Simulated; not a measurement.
The system is P2W.

```
CELL_PARAMETERS angstrom
1.58245 -5.57995 0.00000
1.58245 5.57995 0.00000
0.00000 0.00000 4.97320
ATOMIC_POSITIONS crystal
W 0.09314 0.90686 0.50000
W 0.90686 0.09314 0.00000
P 0.29800 0.70200 0.30030
P 0.70200 0.29800 0.80030
P 0.42990 0.57010 0.61670
P 0.57010 0.42990 0.11670
```

Base run:

| Property | Result |
| --- | --- |
| Program | unnamed code |
| Functional | PBEsol |
| Potentials or basis | all-electron LAPW, scalar-relativistic |
| Cutoff | 243 eV (chosen from the basis error) |
| Basis error allowed | 0.002 eV/atom |
| k mesh | 9 × 9 × 6 |
| Occupations | fermi-dirac, width 0.05 eV |
| Spin | no spin polarisation |

Its results: pressure -2.1 GPa; largest force 0.191 eV/Å.

Problem. The run is repeated on the same cell with these changes: functional from PBEsol to LDA. What comes out?

Solution. Pressure -5.3 GPa; largest force 0.248 eV/Å.

LDA binds more tightly than PBEsol, so the same cell stands under less pressure.

Wall times with 6 atoms in the input: LDA band structure, 3.6 min; PBEsol band structure, 4 min. They ran on 4 threads of Intel Xeon at 2.5 GHz (Skylake/Cascade Lake). This isn't a like-for-like benchmark. The hosts were shared, so the times are rough. The program was a development build.
